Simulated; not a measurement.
# Where the states of CsICl$_{2}$ lie

```cif
data_structure
_symmetry_space_group_name_H-M 'R-3m:H'
_symmetry_Int_Tables_number 166
_cell_length_a 6.3674
_cell_length_b 6.3674
_cell_length_c 12.4376
_cell_angle_alpha 90.000
_cell_angle_beta 90.000
_cell_angle_gamma 120.000
_cell_volume 436.71
loop_
_atom_site_label
_atom_site_type_symbol
_atom_site_symmetry_multiplicity
_atom_site_Wyckoff_symbol
_atom_site_fract_x
_atom_site_fract_y
_atom_site_fract_z
_atom_site_occupancy
Cs1 Cs 3 a 0.00000 0.00000 0.00000 1
I1 I 3 b 0.33333 0.66667 0.16667 1
Cl1 Cl 6 c 0.33333 0.66667 0.37222 1
```

The runs use the primitive cell with vectors (3.184, 1.838, 4.146), (-3.184, 1.838, 4.146), (0.000, -3.676, 4.146) Å, to which the k mesh refers.

Symmetry: R-3m, No. 166, trigonal system. Conventional cell: a = 6.367 Å, b = 6.367 Å, c = 12.438 Å, α = 90.00°, β = 90.00°, γ = 120.00°. Cs (site symmetry -3m) has 8 Cl at 3.66 to 3.71 Å as nearest neighbours. I (site symmetry -3m) has 2 Cl at 2.56 Å as nearest neighbours. Around Cl (site symmetry 3m) lie 1 I at 2.56 Å.

Structure from Materials Project entry mp-22990 (possibly hypothetical), not relaxed further.

No spin–orbit coupling, which matters for the heavy atoms here.

Computed with DFT, PBEsol, all-electron LAPW, scalar-relativistic.

The runs use a Γ-centred 5×5×5 k mesh, Fermi–Dirac smearing of 0.02 eV, basis error target 1 meV/atom, no spin polarisation.

States per eV and cell, averaged over 0.4 eV, from -6.9 to 5.7 eV, with energies (bin centres) from the valence-band top; empty bins are left out. The partial columns, the largest 5 alone, are projections on Löwdin-orthogonalised atomic shells (those that the program's projection atoms carry: the occupied ones and, for some elements, an empty d or f shell; other empty shells have no column), summed over atoms of an element. Weights on diffuse s and p shells depend on that basis and aren't pure angular character.

```csv
E (eV),total,Cl 3p,Cs 5p,I 5p,Cs 6s,Cl 3s
-6.8,15.00,0.28,14.57,0.10,0.01,0.03
-4.4,5.00,2.84,0.09,1.84,0.02,0.18
-3.2,0.01,0.01,0.00,0.00,0.00,0.00
-2.8,5.47,3.42,0.10,1.75,0.15,0.01
-2.4,3.75,2.70,0.06,0.91,0.03,0.00
-2.0,4.77,4.08,0.04,0.44,0.07,0.01
-1.6,9.88,8.93,0.07,0.54,0.04,0.00
-1.2,1.17,1.11,0.01,0.04,0.00,0.00
-0.8,3.73,1.47,0.01,2.22,0.00,0.00
-0.4,3.90,1.45,0.00,2.40,0.00,0.00
0.0,2.32,0.86,0.00,1.44,0.00,0.00
2.4,4.97,1.89,0.01,2.60,0.13,0.18
2.8,0.03,0.01,0.00,0.01,0.00,0.00
4.8,0.02,0.00,0.00,0.00,0.01,0.00
5.2,0.26,0.02,0.00,0.01,0.17,0.02
5.6,1.86,0.07,0.00,0.03,0.69,0.04
```

(1) Which of the resolved shells contributes most in the top eV of the valence band?

Answers

(1) I 5p, with 61 % of all states there; Cl 3p follows with 38 %.

Time and hardware: the run behind this (4 atoms in its input) needed 1.9 min on one thread (processor not recorded). The program was a development build.
